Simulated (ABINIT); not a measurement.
A calculation with ABINIT 10.8.3 (patched build) of TiPd2 (native input, structure typed inline):

run.abi

```
# Pseudopotentials
pp_dirpath "./"
pseudos "Pd.GGA_PBE-JTH.xml, Ti.GGA_PBE-JTH.xml"

# Structure
acell 4.9617268449 4.9617268449 4.9617268449 Angstrom
rprim
    -0.3300056717     0.3300056717     0.8844164818
     0.3300056717    -0.3300056717     0.8844164818
     0.3300056717     0.3300056717    -0.8844164818
ntypat 2
znucl 46 22
natom 3
typat 1 1 2
xred
     0.3431350000     0.3431350000     0.0000000000
     0.6568650000     0.6568650000     0.0000000000
     0.0000000000     0.0000000000     0.0000000000

# Plane-wave basis
ecut 22.0
pawecutdg 44.0

# k points
kptopt 1
ngkpt 11 11 11
nshiftk 1
shiftk 0.0 0.0 0.0

# Exchange and correlation
ixc 11

# Bands and occupations
nband 29
occopt 3
tsmear 0.05 eV

# SCF cycle
nstep 100
tolvrs 1.0e-9

# Output
iomode 3
prtwf 0
prteig 0
prtebands 0
enunit 1
prtden 1
prtvha 1
prtvclmb 1
prtpot 1
```

Potentials or basis: JTH PAW PBE v2.0.

Run with:

```sh
$ abinit run.abi > log 2>&1
```

The cell comes from a database or a generator and needn't be the stable form of this composition.

Problem. Write the same calculation in another form: ASE script, structure typed inline.

Solution. As run:

File run.py:

```python
import json, os
import numpy as np
from ase.units import GPa
from ase.calculators.abinit import Abinit, AbinitProfile
from ase import Atoms

atoms = Atoms(['Pd', 'Pd', 'Ti'],
              cell=[[-1.637398, 1.637398, 4.388233], [1.637398, -1.637398, 4.388233], [1.637398, 1.637398, -4.388233]],
              scaled_positions=[[0.343135, 0.343135, 0.0], [0.656865, 0.656865, 0.0], [0.0, 0.0, 0.0]],
              pbc=True)

profile = AbinitProfile(command='abinit', pp_paths=[os.path.abspath('pseudos')])
params = dict(
    pps='pawxml', xc='PBE',
    ecut=598.6505,
    pawecutdg=1197.301,
    kptopt=1,
    ngkpt=[11, 11, 11],
    nshiftk=1,
    shiftk=[0.0, 0.0, 0.0],
    ixc=11,
    nband=29,
    occopt=3,
    tsmear=0.05,
    nstep=100,
    tolvrs=1e-09,
    prtwf=0,
    prtden=0,
)

atoms.calc = Abinit(profile=profile, directory='run', **params)
energy = atoms.get_potential_energy()
forces = atoms.get_forces()
stress = atoms.get_stress()
print(f'energy {energy:.6f} eV')
print('forces (eV/A)')
print(np.round(forces, 5))
print('stress (GPa, Voigt, tension positive)', np.round(stress / GPa, 4))
json.dump(dict(energy=energy, forces=forces.tolist(), stress=stress.tolist(), cell=atoms.cell.tolist(), frac=atoms.get_scaled_positions(wrap=False).tolist()), open('results.json', 'w'))
```

Potentials or basis: JTH PAW PBE v2.0.

Command:

```console
$ python run.py
```

Both were run:

|  | native input, structure typed inline | ASE script, structure typed inline |
| --- | --- | --- |
| Pressure | -0.9 GPa | -0.9 GPa |
| Largest force | 0.024 eV/Å | 0.024 eV/Å |
| Band gap on the k mesh | none (metal or under the smearing width) | none (metal or under the smearing width) |
| Valence electrons inside the program's atomic spheres | Pd 16.97; Ti 10.08 | Pd 16.97; Ti 10.08 |

Keys that steer only the numerical path or the files written may differ.

Cost: of two timed runs behind this (PBE single point; inputs of 3 atoms), the shorter took 10 min of wall time and the longer 11 min, on one thread of Arm Neoverse V2. The hosts were shared, so the times are rough.
